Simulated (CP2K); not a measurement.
# TePd (P6_3/mmc) in CP2K: single point with PBE

Aim: the single point of TePd with PBE.

All numbers are computed with CP2K 2026.2; they aren't measurements. Logs are shortened: lines on timing, memory, paths and dates and some standing lists are left out, and cuts for length are marked.

## (1) Starting point

Symmetry: P6_3/mmc, No. 194, hexagonal system. Conventional cell: a = 4.152 Å, b = 4.152 Å, c = 5.672 Å, α = 90.00°, β = 90.00°, γ = 120.00°. Around Te (site symmetry -6m2) lie 6 Pd at 2.79 Å. Pd (site symmetry -3m) has 6 Te at 2.79 Å and 2 Pd at 2.84 Å as nearest neighbours.

## (2) Single point, PBE

Input file tepd_scf.inp:

```
&GLOBAL
  PROJECT tepd_scf
  RUN_TYPE ENERGY_FORCE
  PRINT_LEVEL LOW
&END GLOBAL
&FORCE_EVAL
  METHOD QS
  STRESS_TENSOR ANALYTICAL
  &DFT
    BASIS_SET_FILE_NAME BASIS_MOLOPT
    POTENTIAL_FILE_NAME GTH_POTENTIALS
    &MGRID
      CUTOFF 450
      REL_CUTOFF 60
      NGRIDS 5
    &END MGRID
    &QS
      METHOD GPW
      EPS_DEFAULT 1.0E-9
    &END QS
    &KPOINTS
      SCHEME MONKHORST-PACK 6 6 4
      GAMMA_CENTERED T
      SYMMETRY T
      SYMMETRY_BACKEND SPGLIB
    &END KPOINTS
    &SCF
      SCF_GUESS ATOMIC
      EPS_SCF 1.0E-6
      MAX_SCF 100
      ADDED_MOS 20
      CHOLESKY OFF
      EPS_EIGVAL 1.0E-7
      &DIAGONALIZATION ON
        ALGORITHM STANDARD
      &END DIAGONALIZATION
      &MIXING ON
        METHOD BROYDEN_MIXING
        ALPHA 0.4
        BETA 1.5
        NBUFFER 8
      &END MIXING
      &SMEAR ON
        METHOD FERMI_DIRAC
        ELECTRONIC_TEMPERATURE [K] 580.226
      &END SMEAR
    &END SCF
    &XC
      &XC_FUNCTIONAL
        &GGA_X_PBE
        &END GGA_X_PBE
        &GGA_C_PBE
        &END GGA_C_PBE
      &END XC_FUNCTIONAL
    &END XC
    &PRINT
      &KPOINTS ON
      &END KPOINTS
      &MULLIKEN ON
      &END MULLIKEN
      &MO ON
        ENERGIES T
        OCCUPATION_NUMBERS T
        &EACH
          QS_SCF 0
        &END EACH
        ADD_LAST NUMERIC
      &END MO
    &END PRINT
  &END DFT
  &SUBSYS
    &CELL
      ABC 4.1521000000 4.1521000000 5.6719000000
      ALPHA_BETA_GAMMA 90.0000000000 90.0000000000 119.9999999997
      PERIODIC XYZ
    &END CELL
    &COORD
      SCALED
      Te  0.6666666667 0.3333333333 0.7500000000
      Te  0.3333333333 0.6666666667 0.2500000000
      Pd  0.0000000000 0.0000000000 0.5000000000
      Pd  0.0000000000 0.0000000000 0.0000000000
    &END COORD
    &KIND Te
      BASIS_SET DZVP-MOLOPT-SR-GTH-q6
      POTENTIAL GTH-PBE-q6
    &END KIND
    &KIND Pd
      BASIS_SET DZVP-MOLOPT-SR-GTH-q18
      POTENTIAL GTH-PBE-q18
    &END KIND
    &PRINT
      &ATOMIC_COORDINATES ON
      &END ATOMIC_COORDINATES
      &CELL ON
      &END CELL
    &END PRINT
  &END SUBSYS
  &PRINT
    &FORCES ON
    &END FORCES
    &STRESS_TENSOR ON
    &END STRESS_TENSOR
  &END PRINT
&END FORCE_EVAL
```

Potentials or basis: GTH_POTENTIALS Te GTH-PBE-q6, Pd GTH-PBE-q18; DZVP-MOLOPT-SR-GTH basis.

Started as:

```bash
$ OMP_NUM_THREADS=1 mpirun -n 4 cp2k.psmp -i tepd_scf.inp -o tepd_scf.out
```

tepd_scf.out:

```text

 CP2K| version string:                                       CP2K version 2026.2
 CP2K| Input file name                                              tepd_scf.inp

 GLOBAL| Force Environment number                                              1
 GLOBAL| Basis set file name                                        BASIS_MOLOPT
 GLOBAL| Potential file name                                      GTH_POTENTIALS
 GLOBAL| MM Potential file name                                     MM_POTENTIAL
 GLOBAL| Coordinate file name                                      __STD_INPUT__
 GLOBAL| Method name                                                        CP2K
 GLOBAL| Project name                                                   tepd_scf
 GLOBAL| Run type                                                   ENERGY_FORCE
 GLOBAL| FFT library                                                       FFTW3
 GLOBAL| Diagonalization library                                       ScaLAPACK
 GLOBAL| Cholesky decomposition library                                ScaLAPACK
 GLOBAL| DGEMM library                                                      BLAS
 GLOBAL| Direct generalized diagonalization requested                          F
 GLOBAL| Matrix multiplication library                                 ScaLAPACK
 GLOBAL| Global print level                                                  LOW
 GLOBAL| Total number of message passing processes                             4
 GLOBAL| Number of threads for this process                                    1
 GLOBAL| CPU model name                                                  UNKNOWN

 CELL| Volume [angstrom^3]:                                            84.682721
 CELL| Vector a [angstrom]:       4.152     0.000     0.000   |a| =     4.152100
 CELL| Vector b [angstrom]:      -2.076     3.596     0.000   |b| =     4.152100
 CELL| Vector c [angstrom]:       0.000     0.000     5.672   |c| =     5.671900
 CELL| Angle (b,c), alpha [degree]:                                    90.000000
 CELL| Angle (a,c), beta  [degree]:                                    90.000000
 CELL| Angle (a,b), gamma [degree]:                                   120.000000
 CELL| Numerically orthorhombic:                                              NO
 CELL| Periodicity                                                           XYZ

 CELL_REF| Volume [angstrom^3]:                                        84.682721
 CELL_REF| Vector a [angstrom     4.152     0.000     0.000   |a| =     4.152100
 CELL_REF| Vector b [angstrom    -2.076     3.596     0.000   |b| =     4.152100
 CELL_REF| Vector c [angstrom     0.000     0.000     5.672   |c| =     5.671900
 CELL_REF| Angle (b,c), alpha [degree]:                                90.000000
 CELL_REF| Angle (a,c), beta  [degree]:                                90.000000
 CELL_REF| Angle (a,b), gamma [degree]:                               120.000000
 CELL_REF| Numerically orthorhombic:                                          NO
 CELL_REF| Periodicity                                                       XYZ
[... 9 lines left out ...]
 TOTAL NUMBERS AND MAXIMUM NUMBERS

  Total number of            - Atomic kinds:                                   2
[... 115 lines left out ...]

  Overlap energy of the core charge distribution:               0.00000000002249
  Self energy of the core charge distribution:               -481.17055214469519
  Core Hamiltonian energy:                                    113.07479337068426
  Hartree energy:                                             126.24274200299280
  Exchange-correlation energy:                                -29.01898660777270
  Electronic entropic energy:                                  -0.00113580220009
  Fermi energy:                                                 0.36350917149162

  Total energy:                                              -270.87313918108379
  Total energy (extrapolated to T->0):                       -270.87257127998373

 MO| EIGENVALUES AND OCCUPATION NUMBERS FOR K POINT 1
 MO|
 MO|  Index      Eigenvalue [a.u.]        Eigenvalue [eV]             Occupation
 MO|      1              -2.913308             -79.275143               2.000000
 MO|      2              -2.913028             -79.267511               2.000000
 MO|      3              -1.501340             -40.853530               2.000000
 MO|      4              -1.500699             -40.836102               2.000000
 MO|      5              -1.500699             -40.836102               2.000000
 MO|      6              -1.500285             -40.824839               2.000000
[... 136 lines left out ...]
 MO|     43               1.127618              30.684045               0.000000
 MO|     44               1.127618              30.684058               0.000000
 MO| Sum:                                                              48.000000
 MO| E(Fermi):            0.363509 a.u.          9.891588 eV
 MO| Band gap:            0.148541 a.u.          4.042016 eV

 MO| EIGENVALUES AND OCCUPATION NUMBERS FOR K POINT 4
 MO|
 MO|  Index      Eigenvalue [a.u.]        Eigenvalue [eV]             Occupation
 MO|      1              -2.913307             -79.275129               2.000000
 MO|      2              -2.913027             -79.267499               2.000000
 MO|      3              -1.501342             -40.853594               2.000000
 MO|      4              -1.500715             -40.836535               2.000000
 MO|      5              -1.500668             -40.835240               2.000000
 MO|      6              -1.500302             -40.825286               2.000000
[... 536 lines left out ...]
 MO|     43               1.140996              31.048089               0.000000
 MO|     44               1.202042              32.709221               0.000000
 MO| Sum:                                                              45.999317
 MO| E(Fermi):            0.363509 a.u.          9.891588 eV

 [... the levels of further k-points ...]

 !-----------------------------------------------------------------------------!
                     Mulliken Population Analysis

 #  Atom  Element  Kind  Atomic population                           Net charge
       1     Te       1          5.498733                              0.501267
       2     Te       1          5.498731                              0.501269
       3     Pd       2         18.501271                             -0.501271
       4     Pd       2         18.501265                             -0.501265
 # Total charge                             48.000000                 -0.000000

 !-----------------------------------------------------------------------------!

 ENERGY| Total FORCE_EVAL ( QS ) energy [hartree]           -270.873138630256562

 FORCES| Atomic forces [hartree/bohr]
 FORCES|   Atom     x               y               z               |f|
 FORCES|      1  3.77061591E-09 -2.73593989E-09  1.44407154E-06   1.44407906E-06
 FORCES|      2 -4.07571526E-09  3.68012055E-09 -1.44645193E-06   1.44646235E-06
 FORCES|      3 -3.90176781E-10  3.42769120E-10  4.74183794E-09   4.77019451E-09
 FORCES|      4  7.38536880E-10 -1.33371789E-09 -2.30439894E-09   2.76305892E-09
 FORCES| Sum     4.32607474E-11 -4.67681132E-11  5.70524728E-11
 FORCES| Total atomic force                                       8.55203679E-11

 STRESS| Analytical stress tensor [bar]
 STRESS|                        x                   y                   z
 STRESS|      x        7.15219215367E+04   1.03653096386E-01  -6.20145189365E-04
 STRESS|      y        1.03653096386E-01   7.15220133879E+04   1.27629215036E-03
 STRESS|      z       -6.20145189365E-04   1.27629215036E-03   6.90904960247E+04
 STRESS| 1/3 Trace                                             7.07114769831E+04
 STRESS| Determinant                                           3.53424958872E+14

 STRESS| Eigenvectors and eigenvalues of the analytical stress tensor [bar]
 STRESS|                        1                   2                   3
 STRESS| Eigenvalues   6.90904960247E+04   7.15218540907E+04   7.15220808340E+04
 STRESS|      x           0.000000255077      0.838179313293      0.545394754987
 STRESS|      y          -0.000000524906     -0.545394754987      0.838179313293
 STRESS|      z           1.000000000000     -0.000000500081      0.000000300848
```

Wall time 13 s (4 MPI ranks of Arm Neoverse V1, shared host).

Results:

* Free energy: -7370.8330 eV
* Pressure: 7.1 GPa
* Band gap on the k mesh: none (metal or under the smearing width)
* Mulliken charges: Te +0.50; Pd -0.50 e

Levels at points of the mesh, in eV from the Fermi level:
| k point | band 20 | band 21 | band 22 | band 23 | band 24 | band 25 | band 26 | band 27 | band 28 | band 29 |
| --- | --- | --- | --- | --- | --- | --- | --- | --- | --- | --- |
| (0.00, 0.00, 0.00) | -2.10 | -1.06 | -1.06 | -0.23 | 0.52 | 1.82 | 1.82 | 3.10 | 4.31 | 5.71 |
| (0.00, 0.00, 0.50) | -3.04 | -1.79 | -1.79 | 0.91 | 0.91 | 0.91 | 0.91 | 4.99 | 4.99 | 6.19 |
| (0.00, 0.50, 0.00) | -2.74 | -2.28 | -2.11 | -2.09 | -1.49 | 0.91 | 2.28 | 4.26 | 4.39 | 5.25 |
| (0.00, 0.50, 0.50) | -2.73 | -2.55 | -2.55 | -0.39 | -0.39 | 0.52 | 0.52 | 3.91 | 3.91 | 6.90 |

Caveat: Mulliken charges move with the basis; the basis of atomic orbitals isn't converged, which shifts pressures, moduli and gaps.
